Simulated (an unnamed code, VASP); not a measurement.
# Cross-check of Al32O49 (start site: O_i (8-fold void)) between VASP and the unnamed code, part 2 of 2

Wanted: the spread between two codes on one cell, functional and k mesh. The cell is taken from a series of runs on this material, whose earlier steps may have relaxed, scaled, displaced or heated it; both programs get it as it stands.

VASP 6.6.1 and the unnamed code.

So far: Set-up; the unnamed code: single point, r2SCAN.

## (3) VASP: single point, r2SCAN

Level of this step: r2SCAN, spin-polarised from a ferromagnetic start; plane waves and PAW (Al, O) (VASP).

The same cell, functional, mesh and smearing now go to VASP, with its own data sets.

Lines of VASP's logs that name or quote its potential files are left out.

Contents of INCAR:

```
SYSTEM = Al32O49
PREC = Accurate
ENCUT = 580
EDIFF = 1E-06
NELM = 200
ISMEAR = -1
SIGMA = 0.01
LREAL = Auto
ALGO = Normal
METAGGA = R2SCAN
LASPH = .TRUE.
NELECT = 389
NBANDS = 256
ISPIN = 2
MAGMOM = 0 -0 -0 0 -0 -0 -0 -0 0 -0 0 0 -0 0 -0 -0 -0 -0 -0 -0 0 -0 -0 -0 0 -0 -0 -0 0 0 0 -0 0 -0 0 -0 0.01 0.09 0 -0 0 0 0 0 0 0 0 0.04 0 0 -0 0.06 0 0 0 0 0 0 0.02 -0 0 0 0.01 0.01 -0 0 0.15 -0 0 0.02 0 0 0.02 0 0 0 -0 0 0 0 0.36
LORBIT = 11
LWAVE = .FALSE.
LCHARG = .FALSE.
ISIF = 2
ISYM = 0
NUPDOWN = 1
GGA_COMPAT = .FALSE.
LMIXTAU = .TRUE.
NCORE = 2
```

Contents of POSCAR:

```
Al32O49
1.0
    4.7738674274      2.7561936443      8.6765380597
   -4.7738674274      2.7561936443      8.6765380597
    0.0000000000     -5.5123872885      8.6765380597
Al O
32 49
Direct
    0.3271663546      0.3122718750      0.3484029376
    0.4300862687      0.4281631831      0.4289633026
    0.0735855865      0.0769190137      0.0750421442
    0.1787275711      0.1778071579      0.1745477577
    0.3215659808      0.3195777526      0.8216283753
    0.4490890864      0.4189950785      0.8855739736
    0.0760183180      0.0737084422      0.5739186286
    0.1742791815      0.1723020820      0.6839972982
    0.3239899172      0.8262861390      0.3235172958
    0.4259909633      0.9293568122      0.4242181113
    0.0675258644      0.5783107762      0.0700982740
    0.1671992911      0.6851026632      0.1872520119
    0.3259799572      0.8217824298      0.8239185247
    0.4264950333      0.9255899174      0.9273703235
    0.0736247758      0.5750278236      0.5766839635
    0.1783576691      0.6774345401      0.6748876321
    0.8258714810      0.3246983449      0.3220646434
    0.9288788881      0.4251921897      0.4257390795
    0.5766503540      0.0724519882      0.0724309534
    0.6787535854      0.1747815873      0.1772286234
    0.8291590172      0.3251089860      0.8202834718
    0.9243802626      0.4273935242      0.9270291861
    0.5756867384      0.0711456127      0.5763080696
    0.6822391414      0.1731252401      0.6713719568
    0.8224461142      0.8268438957      0.3246718002
    0.9267331479      0.9276470956      0.4268454783
    0.5729607987      0.5722757616      0.0767148650
    0.6752514972      0.6781138840      0.1735566491
    0.8245465867      0.8239245819      0.8237486271
    0.9276066458      0.9265263532      0.9256640676
    0.5805581122      0.5819803014      0.5583885634
    0.6780828186      0.6760232457      0.6743653004
    0.2241571959      0.0312539241      0.3731107116
    0.4726625424      0.1294777990      0.2762957424
    0.0304302697      0.3767763239      0.2195403006
    0.3799822264      0.2253377213      0.0205707035
    0.1255539320      0.2771317798      0.4766704012
    0.2487601778      0.4659534130      0.1647370691
    0.2215584871      0.0255472800      0.8791448161
    0.4739924931      0.1231237113      0.7780731193
    0.0282931280      0.3751507597      0.7239710665
    0.3735497459      0.2190128414      0.5385102943
    0.1243859550      0.2789910065      0.9723499232
    0.2780027914      0.4733017796      0.6261891911
    0.2240750007      0.5284512496      0.3797702108
    0.4730953821      0.6265344567      0.2782025232
    0.0244018874      0.8803754689      0.2243010233
    0.3706893587      0.7238084405      0.0338619066
    0.1254020425      0.7796936792      0.4725223843
    0.2787276477      0.9743133475      0.1247815863
    0.2277152886      0.5268325355      0.8741883484
    0.4778579904      0.6311197579      0.7603146896
    0.0305284428      0.8745982411      0.7227088259
    0.3763689127      0.7247098971      0.5239880428
    0.1288158282      0.7708542675      0.9763243225
    0.2793842369      0.9721145705      0.6254493370
    0.7216404911      0.0274007395      0.3769705150
    0.9735481587      0.1262088047      0.2777217735
    0.5311810381      0.3690559593      0.2332220726
    0.8750557635      0.2230736737      0.0284088142
    0.6287712030      0.2755049158      0.4717608870
    0.7782042503      0.4729828290      0.1243270434
    0.7240706616      0.0280663945      0.8727294732
    0.9745028228      0.1237618360      0.7790806815
    0.5353379768      0.3780250586      0.7018968415
    0.8788802362      0.2222962490      0.5258039970
    0.6380882025      0.2690805363      0.9599342674
    0.7805812575      0.4729847702      0.6220944908
    0.7270822829      0.5294217257      0.3685408383
    0.9705885529      0.6273175511      0.2792402849
    0.5287891410      0.8770763610      0.2203469820
    0.8737174157      0.7248089633      0.0261217237
    0.6269756332      0.7810848800      0.4664943874
    0.7792934188      0.9724822668      0.1246590711
    0.7190960494      0.5270150980      0.8766267829
    0.9731175913      0.6248027609      0.7791229719
    0.5282367908      0.8727499627      0.7242839104
    0.8759993239      0.7223522793      0.5284104237
    0.6253354203      0.7775237867      0.9718727462
    0.7795820137      0.9710608729      0.6253493895
    0.4044389708      0.4729563601      0.0439454916
```

Contents of KPOINTS:

```
Points of the shifted mesh
1
Reciprocal
 0.2500000000  0.2500000000  0.2500000000 1
```

PAW data sets: Al and O (PBE family, release 64).

Run with:

```sh
$ mpirun -np 8 vasp_std
```

Numbers of over 12 decimals in the logs are rounded to 6 here.

The program printed:

```text
[banner, memory and clock lines left out]
running    8 mpi-ranks, on    1 nodes
[...]
|                                                                             |
|               ----> ADVICE to this user running VASP <----                  |
|                                                                             |
|     You enforced a specific xc type in the INCAR file but a different       |
|     [... a line on the potential file left out ...]
|     I HOPE YOU KNOW WHAT YOU ARE DOING!                                     |
|                                                                             |

 LDA part: xc-table for (None), standard interpolation
 POSCAR, INCAR and KPOINTS ok, starting setup
[...]
entering main loop
       N       E                     dE             d eps       ncg     rms          rms(c)
DAV:   1     0.204149403349E+04    0.20415E+04   -0.22714E+05  1024   0.163E+03
DAV:   2    -0.793501331745E+03   -0.28350E+04   -0.27660E+04  1224   0.345E+02
DAV:   3    -0.950103816290E+03   -0.15660E+03   -0.15582E+03  1256   0.833E+01
DAV:   4    -0.951804159431E+03   -0.17003E+01   -0.16966E+01  1232   0.953E+00
DAV:   5    -0.951830136450E+03   -0.25977E-01   -0.25959E-01  1216   0.113E+00BRMIX: very serious problems
 the old and the new charge density differ
 old charge density:   390.00000 new  389.00000
    0.501E+01
DAV:   6    -0.823947472657E+03    0.12788E+03   -0.17683E+02  1168   0.253E+01    0.201E+01
DAV:   7    -0.778840890593E+03    0.45107E+02   -0.19286E+01  1200   0.117E+01    0.120E+01
DAV:   8    -0.834842693095E+03   -0.56002E+02   -0.17750E+01  1088   0.103E+01    0.554E+00
DAV:   9    -0.771411374619E+03    0.63431E+02   -0.90162E+00  1048   0.816E+00    0.241E+00
[...]
DAV:  19    -0.778666626302E+03   -0.13415E-04   -0.33381E-05  1120   0.205E-02    0.536E-03
DAV:  20    -0.778666629885E+03   -0.35822E-05   -0.40592E-06  1064   0.610E-03    0.258E-03
DAV:  21    -0.778666630468E+03   -0.58325E-06   -0.58461E-07   704   0.258E-03
   1 F= -.77866663E+03 E0= -.77866663E+03  d E =-.464836E-13  mag=     1.0000
```

Parts of OUTCAR (step 3):

```text
  FREE ENERGIE OF THE ION-ELECTRON SYSTEM (eV)
  ---------------------------------------------------
  free  energy   TOTEN  =      -778.6666304678 eV

  energy  without entropy=     -778.6666304678  energy(sigma->0) =     -778.66663047

 magnetization (x)
# of ion       s       p       d       tot
------------------------------------------
    1        0.001   0.001   0.000   0.001
    2       -0.000  -0.000   0.000  -0.000
    3       -0.000  -0.000   0.000  -0.000
    4        0.000   0.000   0.000   0.000
    5        0.000  -0.000   0.000  -0.000
    6       -0.002  -0.004   0.000  -0.006
    7       -0.000  -0.000   0.000  -0.000
    8       -0.000  -0.000   0.000  -0.000
    9        0.000   0.000   0.000   0.000
   10       -0.000  -0.000   0.000  -0.000
   11        0.000  -0.000   0.000  -0.000
   12        0.000   0.000   0.000   0.001
   13       -0.000  -0.000   0.000  -0.000
[...]
--------------------------------------------------
tot          0.015   0.882   0.000   0.897
```

The run ends at a pressure of -1.87 GPa, with forces up to 0.27 eV/Å.

## (4) Comparison

Known differences besides the potentials themselves: VASP starts from the moments at which the unnamed code ended; VASP keeps PBE cores, the unnamed code makes them for the functional; the cutoff is 500 eV in the unnamed code and 580 eV in VASP (PREC = Accurate, projectors in real space); site moments are counted in spheres of each program's own size. Total energies have different zeros and are not compared.

The two programs side by side:

```csv
quantity,unnamed code,VASP,difference
"total moment, fixed by the input (μB)",1.00,1.00,0.00
moment on O81 (μB),0.36,0.45,-0.09
moment on O67 (μB),0.15,0.15,0.00
moment on O38 (μB),0.09,0.11,-0.02
moment on O52 (μB),0.06,0.06,0.00
```

Forces on 8 of the 81 atoms, those with the largest forces and the largest differences (eV/Å; atoms numbered as in POSCAR):

```csv
atom,"unnamed code x, y, z","VASP x, y, z"
Al1,"0.031, -0.114, 0.039","0.011, -0.097, 0.039"
Al6,"0.045, 0.109, -0.080","0.047, 0.109, -0.087"
Al11,"-0.091, -0.005, -0.019","-0.075, -0.020, 0.014"
Al12,"-0.106, -0.007, 0.032","-0.094, -0.009, 0.008"
O38,"0.206, 0.177, 0.117","-0.066, -0.204, 0.020"
O65,"0.002, -0.090, 0.130","0.014, -0.078, 0.109"
O67,"-0.108, 0.016, -0.010","-0.113, 0.000, -0.013"
O81,"-0.094, -0.158, -0.186","0.148, 0.216, -0.058"
```

The forces differ by 44 meV/Å r.m.s., which is 118.4 % of the r.m.s. force of 0.037 eV/Å (both taken over all components). The cell carries a charge of +1 e against a uniform background, so its pressure also hangs on how the neutralising background is counted, and in a defect's cell a gap may be the spacing between its levels.

## (5) What came out

| Quantity | Value |
| --- | --- |
| r.m.s. force difference (single point, r2SCAN) | 44 meV/Å |

The r.m.s. force difference is 44 meV/Å (single point, r2SCAN), beyond the 12 meV/Å picked in this series as the mark of a large difference. What causes the difference of the single point, r2SCAN pair stays open here. Such differences can come from data sets, numerical settings and the points named under the comparisons, not from the functional's error against experiment.

[Lines on the potential files, build, host, timing and source positions are cut from VASP's logs without a mark.]

[Logs are printed without paths, hosts, clocks, repeated set-up lines and the standing remarks that a program may print on its own settings, such as how far it seeks lower states.]

[Hosts, paths, dates, database ids (printed as entryN), source tags and the programs' standing remarks are cut or masked in the printed files.]

[VASP runs that did not converge can be left out without a line of their own.]
